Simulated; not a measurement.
# InAs: response to a displaced atom

Aim: deform InAs (atom 1 (In) moved by (0.030, 0.000, 0.000) Å) and compute stress, forces and field gradients with LAPW, PAW and all-electron datasets made for the crystal.

The COD entry's cell or inner coordinates are ideal or old and differ from later refinements, so a difference from it is no clean test against experiment.

Computed with an electronic-structure code (DFT PBE, scalar-relativistic, unless a step's input says otherwise).

## Step 1: The system as given

Symmetry: F-43m, No. 216, cubic system. The conventional cell has a = 6.048 Å, b = 6.048 Å, c = 6.048 Å, α = 90.00°, β = 90.00°, γ = 90.00°. Around In (site symmetry -43m) lie 4 As at 2.62 Å. Around As (site symmetry -43m) lie 4 In at 2.62 Å.

Coordinates:

```
In As
1.0
     0.00000    3.02400    3.02400
     3.02400    0.00000    3.02400
     3.02400    3.02400    0.00000
In As
1 1
Direct
  0.00000 0.00000 0.00000
  0.75000 0.75000 0.75000
```

Atoms are numbered in the order of the input: In1, As2.

## Step 2: The deformed structure

Space group F-43m before, Imm2 after.

## Step 3: All-electron LAPW

input.yaml

```yaml
crystal:
  lattice:
    - [0.0, 3.024, 3.024]
    - [3.024, 0.0, 3.024]
    - [3.024, 3.024, 0.0]
  atoms:
    - { symbol: In, position: [-0.0049603175, 0.0049603175, 0.0049603175] }
    - { symbol: As, position: [0.75, 0.75, 0.75] }
kpoints:
  mp_grid: { grid: [10, 10, 10] }
scf:
  occupations: { method: fermi_dirac, width: 0.08 }
hamiltonian:
  xc: pbe
  pseudopotentials: { kind: all_electron, lapw: { basis_error: 0.0005 } }
output:
  forces: true
  stress: true
  eigenvalues: true
```

## Step 4: PAW with frozen cores

input.yaml: that of step 3 with these lines changed.

```diff
@@ -14,3 +14,3 @@
   xc: pbe
-  pseudopotentials: { kind: all_electron, lapw: { basis_error: 0.0005 } }
+  pseudopotentials: { kind: paw }
 output:
@@ -19 +19,2 @@
   eigenvalues: true
+  efg: { contact_densities: true }
```

## Step 5: All-electron PAW on datasets made for the crystal

input.yaml: that of step 4 with these lines changed.

```diff
@@ -14,3 +14,3 @@
   xc: pbe
-  pseudopotentials: { kind: paw }
+  pseudopotentials: { kind: all_electron, datasets: crystal }
 output:
```

(Steps that only read results are left out.)

Before running it: what results should come out? Wanted: pressure; largest shear or deviatoric stress; force on In1 along the move.

As calculated:

| quantity | value |
| --- | --- |
| pressure | LAPW 3.91, PAW 3.90, crystal datasets 3.91 GPa |
| largest shear or deviatoric stress (LAPW) | 0.77 GPa |
| force on In1 along the move | -0.237 eV/Å |

What this shows: The force on In1 points against the move, a stiffness of 7.91 eV/Å² with all periodic images moving together. No run of the undeformed cell stands beside it, so the pressure holds what the given cell had before the change. PAW: stress within 0.01 GPa of LAPW, forces within 1 meV/Å. Crystal datasets: stress within 0.01 GPa of LAPW, forces within 1 meV/Å.

Timing: 3 timed runs behind this (inputs of 2 atoms) took 16 s to 1.9 min of wall time each, on one thread (processor not recorded). The program was a development build.
